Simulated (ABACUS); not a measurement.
A run of ABACUS 3.10.1 is set up as follows.

Contents of INPUT:

```
INPUT_PARAMETERS
suffix              Mo2N
calculation         scf
basis_type          lcao
pseudo_dir          ./
orbital_dir         ./
symmetry            1
dft_functional      pbe
ecutwfc             100
pseudo_rcut         7
nspin               1
nbands              40
ks_solver           genelpa
smearing_method     fd
smearing_sigma      0.00367493
scf_thr             1e-07
scf_nmax            100
mixing_type         broyden
mixing_beta         0.7
cal_force           1
cal_stress          1
out_mul             1
out_chg             1
out_pot             2
out_elf             1
```

Contents of STRU:

```
ATOMIC_SPECIES
Mo 95.9500 Mo.upf
N 14.0070 N.upf

NUMERICAL_ORBITAL
Mo_confined-atom_7au_3s2p2d1f.orb
N_confined-atom_6au_2s2p1d.orb

LATTICE_CONSTANT
1.8897261246

LATTICE_VECTORS
-2.1000000000 2.1000000000 4.0000000000
2.1000000000 -2.1000000000 4.0000000000
2.1000000000 2.1000000000 -4.0000000000

ATOMIC_POSITIONS
Direct

Mo
0.0
4
0.7437510000 0.7561380000 0.0132980000 1 1 1
0.4902000000 0.9865790000 0.4979610000 1 1 1
0.0242820000 0.5131620000 0.5114990000 1 1 1
0.2651660000 0.2524630000 0.0080640000 1 1 1

N
0.0
2
0.7374520000 0.2382720000 0.4769300000 1 1 1
0.0058930000 -0.0117480000 -0.0043420000 1 1 1
```

The input KPT:

```
K_POINTS
0
Gamma
9 9 9 0 0 0
```

Potentials or basis: PseudoDojo NC SR 0.4.1 PBE standard, DZP LCAO (the cutoffs set its grid).

The run is started by

```console
$ OMP_NUM_THREADS=1 mpirun -np 4 abacus > log
```

Task: Estimate the largest force.

Result: 1.749 eV/Å.

Task: Predict the pressure.

Result: 13.6 GPa.

Task: Predict the band gap on the k mesh.

Result: None (metal or under the smearing width).

Forces on the atoms (eV/Å):
```
Mo  -1.541  0.104 -0.822
Mo   0.289  0.414 -0.145
Mo  -0.334 -0.086 -0.176
Mo   0.189 -1.141  0.922
N    1.013  0.991  0.264
N    0.384 -0.282 -0.042
```

Caveat: the atomic orbitals were generated for these runs and aren't a published set; the basis of atomic orbitals isn't converged, which shifts pressures, moduli and gaps.

The PBE single point behind this (6 atoms in its input) took 61 s on 4 MPI ranks of AMD EPYC 9R45 (Zen 5). The host was shared with other jobs.
